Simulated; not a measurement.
## BaTiO₃: stable or not

It was relaxed at this level from a cell as deposited in COD.

All numbers below come from DFT PBE, scalar-relativistic, plane waves, PAW. The final run on the 5-atom cell used 420 eV, a Γ-centred 6×6×6 mesh, 0.02 eV smearing and no spin polarisation.

```
CELL_PARAMETERS angstrom
2.86290 1.65289 2.35635
-2.86290 1.65289 2.35635
0.00000 -3.30579 2.35635
ATOMIC_POSITIONS crystal
Ba 0.00501 0.00501 0.00501
Ti 0.51917 0.51917 0.51917
O 0.48837 0.48837 0.97779
O 0.48837 0.97779 0.48837
O 0.97779 0.48837 0.48837
```

Energies over the elements count from the elements' standard structures at the same level (O₂ as a molecule), with no fitted energy shifts.

Problem. These tests were run: energy against the elements; random kick, then relaxation without symmetry; phonons on a 2×2×2 q mesh; elastic tensor. What do they show?

Solution.

| test | result |
| --- | --- |
| energy against the elements | −3.104 eV/atom |
| random kick, then relaxation without symmetry | returns |
| phonons on a 2×2×2 q mesh | no imaginary mode on the mesh, but the interpolation dips to 23i cm⁻¹ between its points |
| elastic tensor | least eigenvalue 8 GPa |

It fails none of these tests outright. Competing phases weren't compared here. Undecided within the accuracy: phonons on a 2×2×2 q mesh.

The kick test ran on a coarse mesh. The run for the phonons used a 6×6×6 k mesh. The run for the elastic tensor used a 6×6×6 k mesh.

Wall-clock times, where recorded: PBE single point (5 atoms), 22 s; PBE cell relaxation (2 runs, 5 atoms), 13 s to 2 min each; PBE elastic-constant run (5 atoms), 7.5 min; PBE phonon run, 10 min. They ran on one thread of Intel Xeon Platinum 8375C (Ice Lake). The times give a sense of scale, and aren't a controlled comparison. The hosts were shared, and the program was a development build.
